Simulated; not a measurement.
GdTl (Pm-3m): couplings from the magnetic force theorem

```xyz
2
Lattice="3.8136 0.0000 0.0000 0.0000 3.8136 0.0000 0.0000 0.0000 3.8136" Properties=species:S:1:pos:R:3 pbc="T T T"
Gd    0.0000    0.0000    0.0000
Tl    1.9068    1.9068    1.9068
```

The geometry is a structure from the Materials Project, held fixed and not relaxed.

Functional, mesh and filling: PBE, 8×8×8 k mesh, Fermi–Dirac smearing of 0.08 eV. AE-PAW is all-electron PAW on datasets made for the crystal. Site moments are integrated in spheres about the atoms. Start moments (μB): Gd1 7.1.

Site moments (μB): Gd1 7.07, Tl2 -0.03. Cell moment 7.24 μB.

Couplings come from the force theorem (directions of the magnetic atoms constrained, all else relaxed) on a 8×8×8 mesh, with E = −Σ J e_i·e_j over ordered pairs of unit vectors, so positive J favours parallel moments.

| pair | count | J AE-PAW (meV) | J, frozen-core files (meV) |
| --- | --- | --- | --- |
| Gd1–Gd at 3.81 Å | 6 | +4.38 | +4.56 |
| Gd1–Gd at 5.39 Å | 12 | -0.49 | -0.53 |
| Gd1–Gd at 6.61 Å | 8 | -1.30 | -1.36 |
| Gd1–Gd at 7.63 Å | 6 | +0.70 | +0.74 |
| Gd1–Gd at 8.53 Å | 24 | 0.00 | 0.00 |
| Gd1–Gd at 9.34 Å | 24 | +0.06 | +0.06 |
| Gd1–Gd at 10.79 Å | 12 | -0.07 | -0.08 |
| Gd1–Gd at 11.44 Å, set 1 | 6 | +0.11 | +0.12 |
| Gd1–Gd at 11.44 Å, set 2 | 24 | +0.07 | +0.07 |
| Gd1–Gd at 12.06 Å | 24 | -0.04 | -0.04 |
| Gd1–Gd at 12.65 Å | 24 | -0.01 | -0.01 |
| Gd1–Gd at 13.21 Å | 8 | -0.02 | -0.02 |
| Gd1–Gd at 13.75 Å | 24 | +0.01 | +0.01 |
| Gd1–Gd at 14.27 Å | 48 | +0.01 | +0.01 |

Pairs at one distance with different couplings are listed as sets.

The program reports that this state isn't the lowest of its own couplings. The gain of the softest rotation is smaller than what its band sum leaves out of a whole turn, though, so more bands could change its sign.

The couplings come from one mesh, and their convergence in k wasn't tested.

Without U a semilocal functional puts the f levels too near the Fermi level, which can change moments and the order of magnetic states; site and cell moments are spin moments. Spin–orbit coupling is left out although heavy atoms are present. With open f shells a run can end in a state that isn't the lowest. The program couldn't verify every level among the many empty bands that the force theorem sums over. None of this fixes the real material's magnetic order: only patterns that fit the cell were computed, without spin fluctuations and on one mesh and smearing, with a functional that can overstate moments.

Of two timed runs behind this (inputs of 2 atoms), the shorter took 67 s of wall time and the longer 72 s, on 2 threads of Arm Neoverse V1. Launch command: `dft run input.yaml --threads 2 --pin off --max-ram 5120MiB --backend cpu --events-out ev --progress --plain --runs-dir out`. The hosts were shared, so the times are rough. The program was a development build.
